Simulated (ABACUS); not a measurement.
Runs of ABACUS 3.10.1 on NiO. The structure is cubic, space group Fm-3m (No. 225). The conventional cell has a = 4.172 Å, b = 4.172 Å, c = 4.172 Å, α = 90.00°, β = 90.00°, γ = 90.00°. Around Ni (site symmetry m-3m) lie 6 O at 2.09 Å. O (site symmetry m-3m) has 6 Ni at 2.09 Å as nearest neighbours. 

```tsv
task	level	potentials or basis	cell	k mesh	cutoff (eV)	threshold of the eigensolver	path	points for each segment of the path	symmetry key	max steps of the relaxation	mesh quality	gap on the mesh (eV)	pressure (GPa)	moment (μB)
single point	r2SCAN	SG15 ONCV 1.2 PBE, plane waves	as given	7 × 7 × 7	1537	-	-	-	1	-	not flagged	(b)	1.5	2.00
single point	revPBE	GBRV ultrasoft 1.5 PBE, plane waves	as given	9 × 9 × 9	544	-	-	-	1	-	not flagged	none	(a)	0.00
relaxation of cell and atoms	revPBE	GBRV ultrasoft 1.5 PBE, plane waves	relaxed	9 × 9 × 9	544	-	-	-	1	60	not flagged	none	0.0	0.01
single point	MS2	SG15 ONCV 1.2 PBE, plane waves	as given	7 × 7 × 7	1537	-	-	-	1	-	not flagged	1.67	370.6	2.00
```

Alike in all rows: spin collinear, ferromagnetic start; smearing fermi-dirac 0.05 eV.

Q: Estimate the missing entries.

A: (a) -1.4; (b) 0.73.

Caveats: the potentials were made for another functional, which shifts forces and pressure; an odd mesh through Γ misses points on the zone boundary, where band edges often lie (some runs); a cell with one magnetic atom can't hold antiferromagnetic order, which such compounds often take (some runs); semilocal functionals often make such compounds metallic where correlation or magnetic order opens a gap, which also shifts bond lengths (some runs); the pressure on the cell as given is tens of GPa (some runs).

A gap of «none» marks a metal or a gap under the smearing width.

Runs at the PBE level aren't shown here.

Wall-clock times with 2 atoms in the input: revPBE band structure, 11 s; r2SCAN band structure, 50 s; revPBE cell relaxation, 53 s; MS2 band structure, 55 s. They ran on 4 MPI ranks of Intel Xeon 6975P-C (Granite Rapids) or Intel Xeon Platinum 8488C (Sapphire Rapids). The times give a sense of scale, and aren't a controlled comparison. The hosts were shared, so the times are rough.
